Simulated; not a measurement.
# NaWO3: computed properties

Method: DFT PBE, scalar-relativistic, plane waves, PAW.

Settings: cutoff 420 eV, Γ-centred mesh 10×10×10 on the computed 5-atom cell, Gaussian smearing of 0.10 eV; no spin polarisation.

The structure is relaxed at this level of theory with its symmetry kept. Whether it is the stable form of this composition wasn't checked.

Space group Pm-3m (No. 221). a = 3.909 Å, b = 3.909 Å, c = 3.909 Å, α = 90.00°, β = 90.00°, γ = 90.00°
```csv
atom,site,symmetry,x,y,z
Na,1a,m-3m,0.0000,0.0000,0.0000
W,1b,m-3m,0.5000,0.5000,0.5000
O,3c,4/mm.m,0.5000,0.5000,0.0000
```

| Quantity | Value |
| --- | --- |
| Space group | Pm-3m (No. 221) |
| Volume per atom | 11.94 Å³ |
| Formation energy from the elements' standard states (uncorrected) | -2.110 eV/atom |
| Kohn–Sham band gap | none (metal) |
| Density of states at the Fermi level | 0.99 states/eV per cell |
| Löwdin character within 0.5 eV of the Fermi level | W 5d 74 %, O 2p 23 % |
| Bulk modulus | 209 GPa |
| Its pressure derivative | 4.5 |
| Bader charges (e) | Na (1 in the cell) 0.90, W (1 in the cell) 2.71, O (3 in the cell) -1.20 |

Spin-orbit coupling is left out, which matters for the bands of heavy elements. Spin polarisation was left out, and a magnetic state may lie lower.

Symmetry holds off the tilts and polar distortions that many cubic perovskites undergo.

Cost: 9 runs of about 1.5 core-minutes in all, on Arm Neoverse V2 (shared hosts).